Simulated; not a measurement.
# FeCo3: tests of the settings

The task here is to estimate one member of a computed series from the others.

Program: an electronic-structure code. Level of theory: DFT r2SCAN, scalar-relativistic, plane waves, PAW. These are calculated values, not measurements.

3 further runs of the same task are left out: 2 that didn't finish, 1 set aside as unsound or not needed. Runs told in other sessions of the task aren't counted.

### The structure to begin with

Symmetry: P4/mmm, No. 123, tetragonal system. Conventional cell: a = 2.466 Å, b = 2.466 Å, c = 7.063 Å, α = 90.00°, β = 90.00°, γ = 90.00°. Fe (site symmetry 4/mmm) has 4 Fe at 2.47 Å and 8 Co at 2.50 Å in its first shell of neighbours. Co (site symmetry 4mm) has 8 Co at 2.46 to 2.47 Å and 4 Fe at 2.50 Å in its first shell of neighbours. Co (site symmetry 4/mmm) is surrounded by 12 Co at 2.46 to 2.47 Å.

As a file:

```cif
data_structure
_symmetry_space_group_name_H-M 'P 1'
_symmetry_Int_Tables_number 1
_cell_length_a 2.4660
_cell_length_b 2.4660
_cell_length_c 7.0635
_cell_angle_alpha 90.000
_cell_angle_beta 90.000
_cell_angle_gamma 90.000
_cell_volume 42.95
loop_
_atom_site_label
_atom_site_type_symbol
_atom_site_fract_x
_atom_site_fract_y
_atom_site_fract_z
_atom_site_occupancy
Fe1 Fe 0.00000 0.00000 0.00000 1
Co1 Co 0.50000 0.50000 0.74540 1
Co2 Co 0.00000 0.00000 0.50000 1
Co3 Co 0.50000 0.50000 0.25460 1
```

Source of the structure: the Materials Project (structure only). It is taken as it stands there.

### The base input

input.yaml reads:

```yaml
crystal:
  lattice:
    - [2.46601, 0.0, 0.0]
    - [0.0, 2.46601, 0.0]
    - [0.0, 0.0, 7.063459]
  atoms:
    - { symbol: Fe, position: [0.0, 0.0, 0.0], spin: 3.07 }
    - { symbol: Co, position: [0.5, 0.5, 0.745404], spin: 2.07 }
    - { symbol: Co, position: [0.0, 0.0, 0.5], spin: 2.1 }
    - { symbol: Co, position: [0.5, 0.5, 0.254596], spin: 2.07 }
basis:
  ecutwfc: 500
kpoints:
  mp_grid: { grid: [16, 16, 6] }
hamiltonian:
  xc: r2scan
scf:
  occupations: { method: gaussian, width: 0.1 }
output:
  forces: true
  stress: true
  eigenvalues: true
  populations: true
  write_density: true
  write_potential: true
  elf: true
  volumetric_format: npy
magnetization:
  spin_polarized: true
```

It was run beforehand and gave: -4970.1275 eV/atom at zero smearing, pressure 6.63 GPa, largest force 0.436 eV/Å, no gap on the mesh, site moments Fe +2.82, Co +1.90 (×2), Co +1.93 μB, in 32 SCF cycles and 2.2 min.

The first run:

input.yaml reads:

```yaml
crystal:
  lattice:
    - [2.46601, 0.0, 0.0]
    - [0.0, 2.46601, 0.0]
    - [0.0, 0.0, 7.063459]
  atoms:
    - { symbol: Fe, position: [0.0, 0.0, 0.0], spin: 3.1 }
    - { symbol: Co, position: [0.5, 0.5, 0.745404], spin: 2.09 }
    - { symbol: Co, position: [0.0, 0.0, 0.5], spin: 2.12 }
    - { symbol: Co, position: [0.5, 0.5, 0.254596], spin: 2.09 }
basis:
  ecutwfc: 150
kpoints:
  mp_grid: { grid: [16, 16, 6] }
hamiltonian:
  xc: r2scan
scf:
  occupations: { method: gaussian, width: 0.1 }
output:
  forces: true
  stress: true
  eigenvalues: true
  populations: true
magnetization:
  spin_polarized: true
```

Started as:

```bash
$ dft run input.yaml --threads 1 --pin off --max-ram 2560MiB --backend cpu --events-out ev --progress --plain --runs-dir out
```

Steps of the session up to this table: Plane-wave cutoff: 150 eV; Plane-wave cutoff set to 200 eV; Plane-wave cutoff: 250 eV; Plane-wave cutoff: 300 eV; Plane-wave cutoff set to 350 eV; Plane-wave cutoff: 380 eV; Plane-wave cutoff: 460 eV; Plane-wave cutoff set to 520 eV; Plane-wave cutoff: 600 eV; Plane-wave cutoff set to 700 eV; Plane-wave cutoff set to 850 eV.

One table of the session follows, with a row left open; its other results are not shown here.

It belongs to the step «What the plane-wave cutoff changes». 

| cutoff (eV) | ΔE (meV/atom) | pressure (GPa) | largest change of a force component (eV/Å) | cell moment (μB) |
| --- | --- | --- | --- | --- |
| 150 | 97764 | 50.29 | 9.646 | 0.00 |
| 200 | 20566 | -49.49 | 0.493 | 7.79 |
| 250 | 3939 | 24.15 | 0.207 | 8.04 |
| 300 | 504 | 11.63 | 0.059 | 8.06 |
| 350 | 42.1 | 6.53 | 0.009 | 8.11 |
| 380 | 11.4 | 6.64 | 0.004 | 8.11 |
| 460 | 4.12 | 6.64 | 0.002 | 8.11 |
| 500 | 2.28 | 6.63 | 0.001 | 8.11 |
| 520 | 1.75 | 6.63 | 0.001 | 8.11 |
| 600 | ? | ? | ? | ? |
| 700 | 0.72 | 6.63 | 0.000 | 8.11 |
| 850 | 0.00 | 6.63 | 0.000 | 8.11 |

**Question.** Estimate the row for cutoff (eV) = 600.

Worked estimate for «ΔE (meV/atom)». A straight line through the neighbours (520, 1.75) and (700, 0.72) gives 1.75 + (0.72 − 1.75) × (600 − 520) / (700 − 520) = 1.29; a parabola fitted to 4 rows on both sides gives 1.32.

**Answer.** ΔE (meV/atom): 1.09; pressure (GPa): 6.65; largest change of a force component (eV/Å): 0.000; cell moment (μB): 8.11. In «ΔE (meV/atom)» the line misses by +0.20 and the parabola by +0.23.

Limits of these values: The listed cell is far from this method's equilibrium (6.6 GPa, forces up to 0.44 eV/Å), so its values are not those of the relaxed crystal. The magnetic state reached may not be the lowest one. Warnings in the runs' records: stability check not made, cutoff below recommended, seeded moment not kept, look outside group.

Timing: 11 of the runs behind this (r2SCAN single point; inputs of 4 atoms) needed 31 s to 7.9 min of wall time each (median 1.7 min), on one thread of Intel Xeon 6975P-C (Granite Rapids) or Intel Xeon at 2.5 GHz (Skylake/Cascade Lake). The hosts were shared with other jobs. The program was a development build.
